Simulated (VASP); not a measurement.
Mo2C:

```
Mo C
1.0
     4.73500    0.00000    0.00000
     0.00000    6.02500    0.00000
     0.00000    0.00000    5.21000
Mo C
8 4
Direct
  0.24500 0.12500 0.08300
  0.25500 0.37500 0.58300
  0.74500 0.37500 0.91700
  0.75500 0.12500 0.41700
  0.75500 0.87500 0.91700
  0.74500 0.62500 0.41700
  0.25500 0.62500 0.08300
  0.24500 0.87500 0.58300
  0.00000 0.37500 0.25000
  0.50000 0.12500 0.75000
  0.00000 0.62500 0.75000
  0.50000 0.87500 0.25000
```

```yaml
Program: VASP 6.6.1
Task: relaxation of cell and atoms
Functional: PBEsol
Potentials_or_basis: VASP PAW PBE potentials, release 64 (Mo_sv, C)
Cutoff: 600 eV
k_mesh: 8 × 6 × 8
Occupations: methfessel-paxton, width 0.1 eV
Spin: no spin polarisation
```

At the start: pressure -4.5 GPa; volume 12.39 Å³/atom.

Problem. Where does the relaxation end?

Solution. Over 10 steps the energy falls by 7.6 meV/atom and the volume is 12.21 Å³/atom (-1.5 %); space group Pbcn (No. 60, to 0.05 Å).

Step by step:
```csv
step,energy change (eV),largest force (eV/Å),pressure (GPa),volume (Å³)
1,0.0000,0.5843,-4.54,148.63
2,0.1715,0.6690,13.58,141.21
3,-0.0725,0.2521,1.39,145.92
4,-0.0808,0.2000,-1.08,147.13
5,-0.0863,0.1190,-0.16,146.65
6,-0.0900,0.0575,-0.07,146.59
7,-0.0911,0.0309,0.01,146.53
8,-0.0915,0.0138,-0.04,146.54
9,-0.0915,0.0131,-0.05,146.54
10,-0.0916,0.0062,0.08,146.47
```

Final structure:
```yaml
crystal:
  lattice:
    - [4.70909, 0.00000, 0.00000]
    - [0.00000, 6.00645, 0.00000]
    - [0.00000, 0.00000, 5.17840]
  atoms:
    - { symbol: Mo, position: [0.24576, 0.12245, 0.07957] }
    - { symbol: Mo, position: [0.25424, 0.37755, 0.57957] }
    - { symbol: Mo, position: [0.74576, 0.37755, 0.92043] }
    - { symbol: Mo, position: [0.75424, 0.12245, 0.42043] }
    - { symbol: Mo, position: [0.75424, 0.87755, 0.92043] }
    - { symbol: Mo, position: [0.74576, 0.62245, 0.42043] }
    - { symbol: Mo, position: [0.25424, 0.62245, 0.07957] }
    - { symbol: Mo, position: [0.24576, 0.87755, 0.57957] }
    - { symbol: C, position: [0.00000, 0.37728, 0.25000] }
    - { symbol: C, position: [0.50000, 0.12272, 0.75000] }
    - { symbol: C, position: [0.00000, 0.62272, 0.75000] }
    - { symbol: C, position: [0.50000, 0.87728, 0.25000] }
```

Caveat: the PAW data sets were made with another functional, which shifts forces and pressure a little.

Time and hardware: the PBEsol cell relaxation behind this (12 atoms in its input) took 30 min of wall time on 4 MPI ranks of AMD EPYC 7R13 (Zen 3). Launch command: `mpirun -np 4 vasp_std > vasp.out`. The host was shared, so the time is rough.
